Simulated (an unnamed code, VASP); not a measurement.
# ZrH: VASP beside the unnamed code

```
CELL_PARAMETERS angstrom
3.24279 0.00000 0.00000
0.00000 3.24279 0.00000
0.00000 0.00000 4.94800
ATOMIC_POSITIONS crystal
Zr 0.50000 0.00000 0.50000
Zr 0.00000 0.50000 0.00000
H 0.00000 0.00000 0.25000
H 0.00000 0.00000 0.75000
```

Alike in both runs: task single point; functional PBE; k mesh 8 × 8 × 6; occupations fermi-dirac, width 0.05 eV; no spin polarisation.

|  | VASP | unnamed code |
| --- | --- | --- |
| version | VASP 6.6.1 | unnamed code |
| potentials or method | VASP PAW PBE potentials, release 64 (Zr_sv, H) | unnamed-code PAW |
| plane-wave cutoff (eV) | 520 | 420 |
| valence electrons in the cell | 26 | 26 |

|  | VASP | unnamed code | unnamed code less VASP |
| --- | --- | --- | --- |
| gap on the k mesh at the Fermi level (eV) | none | none | - |
| pressure (GPa) | 1.0 | 1.0 | +0.01 |
| largest component of the traceless stress (GPa) | 1.02 | 1.02 | +0.004 |

A gap of «none» marks a metal or a gap that the smearing closes.

Cost of the runs:

- unnamed code: 1.2 s of wall time on 2 threads of an Intel Xeon Platinum 8375C (Ice Lake), started by `dft run input.yaml --threads 2 --pin off --max-ram 5120MiB --backend cpu --events-out ev --progress --plain --runs-dir out`.

Each time is that of a single run on a host shared with other jobs, which can slow it. A run may also have computed things that aren't shown. The unnamed code was a development build.
